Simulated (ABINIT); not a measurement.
LuAs: band structure with BP86

The system is LuAs.

```
CELL_PARAMETERS angstrom
0.00000 2.83819 2.83819
2.83819 0.00000 2.83819
2.83819 2.83819 0.00000
ATOMIC_POSITIONS crystal
Lu 0.50000 0.50000 0.50000
As 0.00000 0.00000 0.00000
```

The cell is a database's computed one.

```yaml
Program: ABINIT 10.8.3 (patched build)
Task: band structure
Functional: BP86
Potentials_or_basis: JTH PAW PBE v2.0
Cutoff: 626 eV
k_mesh: 8 × 8 × 8
Occupations: fermi-dirac, width 0.05 eV
Spin: no spin polarisation
Fine-grid_cutoff: 1224.51 eV
Exchange_and_correlation_inside_the_PAW_spheres: full angular mesh (pawxcdev 0, this build's default; the released program takes 1)
```

```
Pressure                                              : 1.0 GPa
Band gap on the k mesh                                : none (metal or under the smearing width)
Valence electrons inside the program's atomic spheres : Lu 22.69; As 12.79
```

Levels at the corners of the path, in eV from the Fermi level:
```tsv
point	band 17	band 18	band 19	band 20	band 21	band 22	band 23	band 24
Γ	-4.75	0.76	0.76	0.76	1.57	1.57	1.57	2.44
X	-4.76	-3.28	-0.82	-0.82	-0.41	2.91	3.59	5.06
W	-4.75	-2.75	-2.75	-2.65	3.12	3.12	3.36	5.07
K	-4.76	-3.13	-3.05	-1.51	1.38	4.30	4.48	4.89
Γ	-4.75	0.76	0.76	0.76	1.57	1.57	1.57	2.44
L	-4.75	-4.74	-2.08	-2.08	3.97	4.18	4.18	4.23
U	-4.76	-3.13	-3.05	-1.51	1.38	4.30	4.48	4.89
W	-4.75	-2.75	-2.75	-2.65	3.12	3.12	3.36	5.07
L	-4.75	-4.74	-2.08	-2.08	3.97	4.18	4.18	4.23
K	-4.76	-3.13	-3.05	-1.51	1.38	4.30	4.48	4.89
```

Wall time 5.7 min on 1 thread of Arm Neoverse V1 (shared host), peak memory 0.23 GiB.

Caveat: the PAW data sets were made with another functional, which shifts forces and pressure a little; spin-orbit coupling is left out, which moves the levels of the heavy elements.
